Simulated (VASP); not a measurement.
# AlP: convergence, RPA pressure from two volumes

AlP, F-43m (no. 216), 2 atoms in the cell. PBE, RPA total energies; PAW potentials P_GW, Al_GW (PBE set). VASP 6.6.1.

Wanted: pressure from correlation alone within 0.3 GPa.

Long-wave limit: left out; k mesh of the exchange step: 6 × 6 × 6; Volumes (share of the given one): 0.97, 1.03.

## k mesh of the correlation step

| k mesh of the correlation step | Pressure from correlation alone (GPa) |
|---|---|
| 2x2x2 | -3.21 |
| 3x3x3 | -2.31 |
| 4x4x4 | -2.65 |
| 5x5x5 (reference) | -2.74 |

Chosen: 4x4x4, the loosest value from which every tighter one stays within the tolerance.

## The input

INCAR.step1:
```
ISMEAR = 0
SIGMA = 0.05
EDIFF = 1E-8
PREC = Accurate
LASPH = T
LREAL = F
LCHARG = F
ENCUT = 300
GGA = PE
LWAVE = T
ALGO = Normal
KPAR = 4
```

INCAR.step2:
```
ISMEAR = 0
SIGMA = 0.05
EDIFF = 1E-8
PREC = Accurate
LASPH = T
LREAL = F
LCHARG = F
ENCUT = 300
GGA = PE
ALGO = Eigenval
NELM = 1
LWAVE = F
PRECFOCK = Fast
LHFCALC = T
AEXX = 1.0
ALDAC = 0.0
AGGAC = 0.0
HFRCUT = -1
KPAR = 4
```

INCAR.step3:
```
ISMEAR = 0
SIGMA = 0.05
EDIFF = 1E-8
PREC = Accurate
LASPH = T
LREAL = F
LCHARG = F
ENCUT = 300
GGA = PE
ALGO = ACFDT
NOMEGA = 12
LWAVE = F
PRECFOCK = Fast
```

KPOINTS.step1:
```
k-points
0
Gamma
  6 6 6
```

KPOINTS.step3:
```
Automatic mesh
0
Gamma
  4 4 4
  0 0 0
```

POSCAR.step1:
```
AlP
1.0
    0.0000000000      2.6979678146      2.6979678146
    2.6979678146      0.0000000000      2.6979678146
    2.6979678146      2.6979678146      0.0000000000
P Al
1 1
Direct
    0.7500000000      0.7500000000      0.7500000000
    0.0000000000      0.0000000000      0.0000000000
```

POSCAR.step4:
```
AlP
1.0
    0.0000000000      2.7524869036      2.7524869036
    2.7524869036      0.0000000000      2.7524869036
    2.7524869036      2.7524869036      0.0000000000
P Al
1 1
Direct
    0.7500000000      0.7500000000      0.7500000000
    0.0000000000      0.0000000000      0.0000000000
```

Commands (each step's output is kept before the next begins):
```
cat potpaw_PBE.64/P_GW/POTCAR potpaw_PBE.64/Al_GW/POTCAR > POTCAR
cp INCAR.step1 INCAR
cp KPOINTS.step1 KPOINTS
cp POSCAR.step1 POSCAR
mpirun -np 4 vasp_std > vasp.out
cp INCAR.step2 INCAR
mpirun -np 4 vasp_std > vasp.out
rm WAVECAR CHG
cp INCAR.step3 INCAR
cp KPOINTS.step3 KPOINTS
mpirun -np 4 vasp_std > vasp.out
rm WAVECAR CHG
cp INCAR.step1 INCAR
cp KPOINTS.step1 KPOINTS
cp POSCAR.step4 POSCAR
mpirun -np 4 vasp_std > vasp.out
cp INCAR.step2 INCAR
mpirun -np 4 vasp_std > vasp.out
rm WAVECAR CHG
cp INCAR.step3 INCAR
cp KPOINTS.step3 KPOINTS
mpirun -np 4 vasp_std > vasp.out
```

The chosen input took VASP 6.6.1 175 s on 4 cores (AMD EPYC 7R43 (Zen 3)), a shared host.
